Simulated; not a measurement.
# AlGaN2 (P3m1): band structure with PBE0

Aim: the band structure of AlGaN2 with PBE0.

All numbers are computed with an electronic-structure code; they aren't measurements. Logs are shortened: lines on timing, memory, paths and dates and some standing lists are left out, and cuts for length are marked.

## Step 1: Starting point

Symmetry: P3m1, No. 156, trigonal system. The conventional cell has a = 3.145 Å, b = 3.145 Å, c = 5.097 Å, α = 90.00°, β = 90.00°, γ = 120.00°. Ga (site symmetry 3m) has 4 N at 1.93 to 1.96 Å as nearest neighbours. Al (site symmetry 3m) has 4 N at 1.89 to 1.90 Å as nearest neighbours. Around N (site symmetry 3m) lie 1 Al at 1.89 Å and 3 Ga at 1.93 Å. N (site symmetry 3m) is surrounded by 3 Al at 1.90 Å and 1 Ga at 1.96 Å.

The cell comes from a database or a generator and needn't be the stable form of this composition.

## Step 2: Band structure, PBE0

input

```
crystal:
  lattice:
    - [3.1452826441, 0.0, 0.0]
    - [-1.572641322, 2.7238946718, 0.0]
    - [0.0, 0.0, 5.09689373]
  atoms:
    - { symbol: Ga, position: [0.6666666667, 0.3333333333, 0.49717421] }
    - { symbol: Al, position: [0.0, 0.0, 0.99926377] }
    - { symbol: "N", position: [0.0, 0.0, 0.62815839] }
    - { symbol: "N", position: [0.6666666667, 0.3333333333, 0.11180364] }
hamiltonian:
  xc: pbe0
  pseudopotentials: { kind: paw }
kpoints:
  mp_grid: { grid: [6, 6, 4] }
  band_path:
    path:
      - [[0.0, 0.0, 0.0], [0.5, 0.0, 0.0], [0.3333333333, 0.3333333333, 0.0], [0.0, 0.0, 0.0], [0.0, 0.0, 0.5], [0.5, 0.0, 0.5], [0.3333333333, 0.3333333333, 0.5], [0.0, 0.0, 0.5]]
      - [[0.5, 0.0, 0.5], [0.5, 0.0, 0.0]]
      - [[0.3333333333, 0.3333333333, 0.0], [0.3333333333, 0.3333333333, 0.5]]
    npoints: 4
scf:
  occupations: { method: fermi_dirac, width: 0.05 }
  n_extra_bands: 10
output:
  forces: true
  stress: true
  eigenvalues: true
  fatbands: false
```

Potentials or basis: built-in PAW.

Log:

```text
Warning: output.stress: scf.convergence.dr2_threshold = 1e-7 eV (the SCF's general default) is looser than the 4e-10 eV advised for a printed stress (1e-10 eV for each atom of the cell: 4). What an SCF threshold leaves in a stress goes as its square root, and in the free energy as the threshold itself, and one threshold admits the most on a small cell: of the crystals measured, under no hybrid functional and no lock of the moments, on runs that ended without the residual-converged pass, on stresses that held no estimate of that error, the worst erred by over 100 MPa in a component at 1e-7 eV an atom and by under 5 at 1e-10. Set scf.convergence.dr2_threshold to 4e-10 eV or tighter. The threshold is an SCF's pass mark: one that does not reach it within its budget of iterations ends unconverged, or closes short of it on a stop that the run arms, and scf.convergence.dr2_threshold's page says what that costs each kind of run
Warning: output.stress: scf.exx.energy_threshold = 1e-6 eV is looser than the 4e-8 eV advised for a stress under a hybrid functional (1e-8 eV for each atom of the cell: 4). Every SCF of the exchange loop can meet its threshold on dr2 while the loop round them stops early: no threshold on dr2 bounds what that leaves in the stress. Set scf.exx.energy_threshold to 4e-8 eV or tighter. The threshold is the loop's pass mark: a loop that does not reach it within its budget of cycles ends unconverged, and scf.exx.energy_threshold's page has the law
scf.n_extra_bands = 10 over 13 filled bands (N_el = 26.0): the run solves 23 bands
GPUs: using 1 of 1 available (devices: 1).
Engine: dft, x86_64-unknown-linux-gnu
Pseudopotentials: kind: paw
Pseudopotential: Ga, paw, valence charge 13, recommended cutoff 420 eV (normal), Ga.paw
Pseudopotential: Al, paw, valence charge 3, recommended cutoff 420 eV (normal), Al.paw
Pseudopotential: N, paw, valence charge 5, recommended cutoff 420 eV (normal), N.paw
Functional definition: PBE0
  parameter a = 0.25
  parameter kappa = 0.804
  parameter beta = 0.06672455060314922
  exchange = (1 - a)*pbe_x(kappa = kappa, mu = beta*pi^2/3) + a*exact_x
  correlation = pbe_c(beta = beta)
device memory: the entry about to start is reckoned to put 0.6 GiB on a device that reports 69.7 GiB free (of which the cap on the GPU budget leaves the run 18.0 GiB)
GPU FFT provider: cuFFT
GPU libraries: cuBLAS 13.8.2, cuFFT 12.4.0, cuSOLVER 12.3.4
Crystal: 4 atoms, lattice volume = 43.667 Å³
Basis set: ecut = 420 eV, 845 PW (Γ), exchange–correlation on 48×48×72 points (8 copies of the dense FFT grid, shifted against one another)
Bands: 23, of which v1, the nominal top of the filled ones, is band 13 counted from 1 (12 counted from 0)
Symmetry: 6 space group operations
Space group: P3m1 (ITA 156), of the structure as read, at distance tolerance 3.5e-5 Å
k-points: 24 of 144 (time reversal used)
Non-local potential: Ga, projectors of the file, l = 0: 2, l = 1: 2, l = 2: 3, l = 3: 1
Non-local potential: Al, projectors of the file, l = 0: 2, l = 1: 2, l = 2: 1
Non-local potential: N, projectors of the file, l = 0: 2, l = 1: 2, l = 2: 1
PAW form: soft (Blöchl's): semilocal exchange-correlation on the pseudo side does not see the compensation charge
PAW frozen core: Ga, regenerated for the run's functional, and the local potential with it (the file was generated under x = pbe(κ = 0.804, μ = 0.2195149727645171), c = pbe(β = 0.06672455060314922))
PAW frozen core: Al, regenerated for the run's functional, and the local potential with it (the file was generated under x = pbe(κ = 0.804, μ = 0.2195149727645171), c = pbe(β = 0.06672455060314922))
PAW frozen core: N, regenerated for the run's functional, and the local potential with it (the file was generated under x = pbe(κ = 0.804, μ = 0.2195149727645171), c = pbe(β = 0.06672455060314922))
[... 46 lines left out ...]
SCF iter   3: F=—  HF=-5093.427151 eV  |F-HF|=—  |Δ(HF+E_count)|=   5.10e-9  Δρ=6.48e-6  dr2=9.83e-9  ethr=2.48e-10  ⟨swp⟩=2.9  Hψ=928  notcnv=0  defer=1
SCF iter   4: F=-5093.427151 eV  HF=-5093.427151 eV  |F-HF|=2.77e-9  |Δ(HF+E_count)|=   2.62e-8  Δρ=2.63e-6  dr2=2.99e-9  ethr=2.98e-11  ⟨swp⟩=4.7  Hψ=1728  notcnv=0  defer=2
SCF 3 converged in 4 iterations: F = -5093.427151 eV  dr2 = 2.99e-9
  Residual-converged pass: ⟨swp⟩=3.0  Hψ=1057  notcnv=0  max |occ|·‖R‖ = 6.1e-7 eV (tolerance 6.3e-7 eV)  dr2=3.00e-9  dr2_onsite=6.52e-10  max |Δocc| = 0.0e0
hybrid outer 2: dexx = +4.398e-7 eV, tail = 2.29e-8 eV, Δε = 2.79e-3 eV (about 9.03e-5 eV left of the loop's levels), ΔF = 2.49e-3 eV/Å (tail 5.13e-4)
device memory: the entry about to start is reckoned to put 0.4 GiB on a device that reports 75.3 GiB free (of which the cap on the GPU budget leaves the run 18.0 GiB)
NSCF: frozen V_eff on 39 k-points, pencils in batches of 32, up to order 104
hybrid SCF converged: 2 outer / 11 inner (+3 warm-up), last move |dexx| = 4.40e-7 eV, tail = 2.29e-8 eV
Stability not checked: this state was not tested for a lower state beside it, because the functional holds exact exchange (a hybrid, or Hartree-Fock), whose exchange loop this test does not read (fock_operator; see scf.lower_state_search)
Free energy (F): -5093.427151 eV
Frozen-core exchange: fock
Harris-Foulkes:  -5093.427151 eV  (|F-HF|=2.77e-9)
Internal energy: -5093.427151 eV  (E = F + TS)
E sigma→0 (E₀):  -5093.427151 eV
Fermi energy:    9.786589 eV
--- Per-component energies (eV) ---
  E_band       = -60.677008
  E_kinetic    = 406.900555
  E_local      = -2561.378504  (includes V_loc(G=0)·N_el)
  E_nonlocal   = 529.472578
  E_hartree    = 1168.703680
  E_xc         = -178.200530
  E_vxc        = -187.342603  (∫ρ·V_xc dr)
  E_exx        = -90.751151  (= α·E_x^exact, valence–valence)
  E_paw        = -2680.331735  (= ΣΔE_a)
  E_vpaw       = -404.232822  (= ΣTr[D̂ρ^β])
  E_aug_tail   = 0.000144  (compensation charges beyond the density's cutoff)
  E_ewald      = -1687.816583
  E_core_change = -0.025604  (= ΣΔE_core)
  E_smearing   = -0.000000  (= −TS)
  E_closure    = -0.000000  (closes the sum)
  Σ components = -5093.427151   (vs F -5093.427151, Δ=0.00e0)
--- Forces (eV/Å), atoms counted from 1 ---
  atom   1  Ga     0.00000000    -0.00000000     0.07383214
  atom   2  Al     0.00000000     0.00000000    -0.02856438
  atom   3  N      0.00000000     0.00000000    -0.12192543
  atom   4  N      0.00000000     0.00000000     0.07675183
  max |Σ_I F_I| component: 9.42e-5 eV/Å
--- Stress (GPa, compression-positive) ---
       -0.756370       0.000000      -0.000000
        0.000000      -0.756370      -0.000000
        0.000000      -0.000000      -1.079189
  P = ⅓ Tr σ = -0.8640 GPa (-8.640 kbar)
--- Band table (eV; the first three rows and the last of 24) ---
  k-point 0: bands = ["-9.9048", "-8.9529", "-8.0882", "-8.0882", "-7.8210", "-7.8210", "-6.6030", "0.1534", "6.0598", "6.0598", "7.1736", "7.3122", "7.3122", "12.2122", "15.0384", "19.5456", "20.2285", "20.2285", "21.6724", "22.0537", "22.0537", "24.3568", "24.7232"]
  k-point 1: bands = ["-9.7317", "-8.9416", "-8.0883", "-8.0883", "-7.8216", "-7.8216", "-7.0659", "1.1017", "5.8317", "6.1501", "6.1501", "7.2107", "7.2107", "13.2890", "15.1593", "19.1231", "20.1850", "20.1850", "20.3673", "21.5261", "21.5261", "25.3345", "25.5358"]
  k-point 2: bands = ["-9.5126", "-8.9132", "-8.0884", "-8.0884", "-7.8222", "-7.8222", "-7.5539", "2.7783", "3.9198", "6.2620", "6.2620", "7.0881", "7.0881", "14.4462", "15.1140", "18.6474", "19.3844", "20.2715", "20.2715", "20.9495", "20.9495", "26.6305", "27.0837"]
  k-point 23: bands = ["-9.1667", "-8.3397", "-7.9930", "-7.8877", "-7.8468", "-6.6776", "-5.6449", "0.8013", "1.8557", "2.7822", "2.9909", "5.8464", "6.1490", "16.1534", "16.4282", "16.7358", "17.1561", "19.8778", "21.1912", "22.6705", "24.3593", "24.9704", "25.2817"]
```

bands.tsv:

```text
# k_distance	band_0	band_1	band_2	band_3	band_4	band_5	band_6	band_7	band_8	band_9	band_10	band_11	band_12	band_13	band_14	band_15	band_16	band_17	band_18	band_19	band_20	band_21	band_22
# fermi_ev = 9.786612
[... 56 lines left out ...]
7.842934	-18.954906	-18.179228	-17.777644	-17.671953	-17.633065	-16.417294	-15.457523	-8.572331	-7.715493	-7.540275	-5.874916	-4.572478	-4.538044	5.319262	7.407673	7.716064	7.964446	10.197027	11.325620	12.910331	14.644407	14.736154	16.253242
7.997027	-18.953798	-18.142206	-17.779037	-17.673629	-17.633289	-16.450105	-15.439161	-8.876319	-7.828030	-7.368211	-6.372610	-4.116739	-3.898967	6.113530	6.673717	7.165671	7.678149	10.111915	11.380664	12.880974	15.040892	15.059853	15.289861
8.151121	-18.953335	-18.126349	-17.779611	-17.674311	-17.633364	-16.464247	-15.431468	-8.985349	-7.930865	-7.004453	-6.795673	-3.940171	-3.637630	6.366825	6.641575	6.949215	7.369515	10.091161	11.404567	12.883848	14.572737	15.183788	15.495083
```

Wall time 39 s (1 × NVIDIA H100 80GB HBM3 with 2 threads of AMD EPYC 7R13 (Zen 3), shared host); peak memory 2.2 GiB.

Results:

| Item | Value |
| --- | --- |
| Free energy | -5093.4272 eV |
| Pressure | -0.9 GPa |
| Largest force | 0.122 eV/Å |
| Band gap on the k mesh | 4.90 eV, direct |
| Band gap along the path | 4.90 eV, direct |

Forces in eV/Å, atoms in the order of the input:
```
Ga   0.000  0.000  0.074
Al   0.000  0.000 -0.029
N    0.000  0.000 -0.122
N    0.000  0.000  0.077
```

Stress tensor (GPa, compression positive):
```
-0.76  0.00  0.00
 0.00 -0.76  0.00
 0.00  0.00 -1.08
```

Levels at the corners of the path, in eV from the valence-band top:
```
point  band 10  band 11  band 12  band 13  band 14  band 15  band 16  band 17
    Γ    -1.25    -0.14     0.00     0.00     4.90     7.73    12.23    12.92
    M    -4.18    -2.69    -2.26    -0.96     7.29     7.93     9.07    12.29
    K    -4.44    -3.10    -2.94    -2.87     6.94    10.61    10.89    11.09
    Γ    -1.25    -0.14     0.00     0.00     4.90     7.73    12.23    12.92
    A    -1.05    -1.05    -0.22    -0.22     7.13     7.80    11.34    12.07
    L    -2.13    -2.04    -1.78    -1.55     6.58     7.09    10.11    11.29
    H    -4.53    -4.32    -1.47    -1.16     8.84     9.12     9.42     9.84
    A    -1.05    -1.05    -0.22    -0.22     7.13     7.80    11.34    12.07
    L    -2.13    -2.04    -1.78    -1.55     6.58     7.09    10.11    11.29
    M    -4.18    -2.69    -2.26    -0.96     7.29     7.93     9.07    12.29
    K    -4.44    -3.10    -2.94    -2.87     6.94    10.61    10.89    11.09
    H    -4.53    -4.32    -1.47    -1.16     8.84     9.12     9.42     9.84
```

Caveat: the pressure holds a Pulay correction of +0.4 GPa for the finite cutoff; the PAW data sets come from PBE, with cores solved anew for the run's functional, which leaves a small shift of forces and pressure; the thresholds are loose for stress.
